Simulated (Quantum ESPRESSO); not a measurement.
SiC (Moissanite 3C):

```xyz
2
Lattice="0.0000 2.1790 2.1790 2.1790 0.0000 2.1790 2.1790 2.1790 0.0000" Properties=species:S:1:pos:R:3 pbc="T T T"
Si    0.0000    0.0000    0.0000
C     3.2685    3.2685    3.2685
```

* Program: Quantum ESPRESSO 7.5
* Task: phonon dispersion
* Functional: LDA
* Potentials or basis: PseudoDojo 0.4.1 SR LDA standard
* Cutoff: 1116 eV
* Density cutoff: 4463 eV
* k mesh: 4 × 4 × 4, shifted
* Occupations: fermi-dirac, width 0.05 eV
* Spin: no spin polarisation
* Form of the LDA correlation: PW92
* Mixing beta: 0.5
* Most SCF iterations: 120
* SCF threshold: 4e-10 Ry
* q mesh: 4 × 4 × 4

The cell and the atoms were relaxed first, to 10.11 Å³/atom (a = 3.058 Å, b = 3.058 Å, c = 3.058 Å, α = 60.00°, β = 60.00°, γ = 60.00°), and the response was taken there.

The first run showed a gap, so the response started from a second, tighter run with fixed occupations.

**Question.** Is this structure dynamically stable at this level, and how far does the spectrum reach?

**Answer.** Yes, as far as this q mesh shows: no mode on the path is imaginary. The highest frequency is 972 cm⁻¹.

Phonon frequencies at the corners of the path (cm⁻¹, interpolated; i marks imaginary ones):
```
point              frequencies
    Γ        0 0 0 798 798 972
    X  366 366 635 769 769 831
    W  403 464 538 745 780 861
    K  353 447 569 760 764 863
    L  260 260 616 773 773 842
    U  353 447 569 760 764 863
```

Harmonic thermodynamics per atom at this volume (zero-point energy 111.6 meV, Debye temperature from the second moment 1193 K):
| T (K) | free energy (meV) | entropy (k_B) | heat capacity Cv (k_B) |
| --- | --- | --- | --- |
| 50 | 111.6 | 0.01 | 0.03 |
| 100 | 111.4 | 0.08 | 0.26 |
| 200 | 109.2 | 0.48 | 0.98 |
| 298.15 | 103.0 | 0.99 | 1.60 |
| 500 | 76.7 | 2.01 | 2.32 |
| 800 | 8.4 | 3.20 | 2.70 |

Phonon states per cell in windows of 50 cm⁻¹ (negative: imaginary):
```csv
from (cm⁻¹),total,Si,C
0,0.00,0.00,0.00
50,0.01,0.00,0.00
100,0.03,0.02,0.01
150,0.06,0.05,0.02
200,0.16,0.12,0.04
250,0.38,0.29,0.09
300,0.57,0.45,0.12
350,0.58,0.48,0.10
400,0.38,0.32,0.05
450,0.13,0.11,0.02
500,0.37,0.33,0.04
550,0.33,0.31,0.02
600,0.01,0.01,0.00
650,0.00,0.00,0.00
700,0.00,0.00,0.00
750,2.00,0.37,1.63
800,0.01,0.00,0.01
850,0.78,0.08,0.69
900,0.19,0.04,0.14
950,0.04,0.01,0.03
```

Caveat: the k mesh is coarse (spacing up to 0.62 Å⁻¹), so the values aren't converged.

The Quantum ESPRESSO run behind this took 23 min of wall time on one thread of Arm Neoverse V1. The host was shared with other jobs, which can slow a run.
